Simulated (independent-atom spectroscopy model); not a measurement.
# Microprobe k-ratios of P₂Pd₃S₈

Material: P₂Pd₃S₈, density 3.615 g/cm³ (from a cell in the Crystallography Open Database). Simulated microprobe data: single-scattering Monte Carlo (8000 tracks, Dirac elastic cross sections, Joy-Luo stopping), k-ratios against notional pure-element standards, absorption on the way out, no fluorescence or Coster-Kronig feeding. H to Be give no line.

Input settings:

```yaml
task: "epma"
elements: ["P", "Pd", "S"]
counts: [2, 3, 8]
density: 3.615   # g/cm^3
beam_energy: 10.0   # keV
take_off_angle: 40   # deg
```

Beam 10 keV at normal incidence, take-off angle 40°.

```
 line  mass share (%)  k-ratio  k / mass fraction  escaping fraction  mean depth (nm)
 P Kα             9.7    0.100               1.03               0.90              230
Pd Lα            50.1    0.411               0.82               0.89              210
 S Kα            40.2    0.428               1.06               0.91              220
```

Run: 0.28 s of CPU time on 1 thread of Intel(R) Xeon(R) Processor @ 2.60GHz (shared host), peak memory 0.87 GiB. The time includes the standards where they had not yet been cached.
